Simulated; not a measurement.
## Telling polymorphs of Na2TiF6 apart by ²³Na

The numbers come from a DFT calculation (PBE, plane waves and PAW, scalar-relativistic, 420 eV cutoff). Q(²³Na) = 104.0 mb, I = 3/2. The cells come from the Materials Project (computed, not necessarily observed phases), with the atoms as given. Calculated pressures reach 4 GPa in size and forces 0.2 eV/Å in them. Spin–orbit coupling is left out.

Task: Rank the structures by their largest ²³Na |C_Q|, smallest first.
A.
Na2TiF6
```cif
data_Na2TiF6
_symmetry_space_group_name_H-M 'P321'
_symmetry_Int_Tables_number 150
_cell_length_a 9.1337
_cell_length_b 9.1337
_cell_length_c 5.0310
_cell_angle_alpha 90.000
_cell_angle_beta 90.000
_cell_angle_gamma 120.000
loop_
_atom_site_label
_atom_site_type_symbol
_atom_site_symmetry_multiplicity
_atom_site_Wyckoff_symbol
_atom_site_fract_x
_atom_site_fract_y
_atom_site_fract_z
Na1 Na 3 e 0.6283 0.0000 0.0000
Na3 Na 3 f 0.2924 0.0000 0.5000
Ti7 Ti 2 d 0.6667 0.3333 0.5032
Ti9 Ti 1 a 0.0000 0.0000 0.0000
F10 F 6 g 0.4718 0.2483 0.2907
F11 F 6 g 0.1945 0.1110 0.7872
F12 F 6 g 0.4521 0.5917 0.2840
```
B.
Na2TiF6
```cif
data_Na2TiF6
_symmetry_space_group_name_H-M 'P-3m1'
_symmetry_Int_Tables_number 164
_cell_length_a 9.4269
_cell_length_b 9.4269
_cell_length_c 4.5479
_cell_angle_alpha 90.000
_cell_angle_beta 90.000
_cell_angle_gamma 120.000
loop_
_atom_site_label
_atom_site_type_symbol
_atom_site_symmetry_multiplicity
_atom_site_Wyckoff_symbol
_atom_site_fract_x
_atom_site_fract_y
_atom_site_fract_z
Na Na 6 g 0.3423 0.3423 0.0000
Ti7 Ti 2 d 0.6667 0.3333 0.4970
Ti9 Ti 1 a 0.0000 0.0000 0.0000
F10 F 6 i 0.5716 0.4284 0.7325
F16 F 6 i 0.7614 0.2386 0.2628
F19 F 6 i 0.0971 0.9029 0.2215
```

Result: B (0.767 MHz), A (1.03 MHz).

Of two timed runs behind this (inputs of 27 atoms), the shorter took 19 s of wall time and the longer 1.7 min, on one thread of AMD EPYC 9R45 (Zen 5) or Arm Neoverse V1. Launch command: `dft run input.yaml --threads 1 --pin off --max-ram 2560MiB --backend cpu --events-out ev --progress --plain --runs-dir out`. The hosts were shared, so the times are rough. The program was a development build.
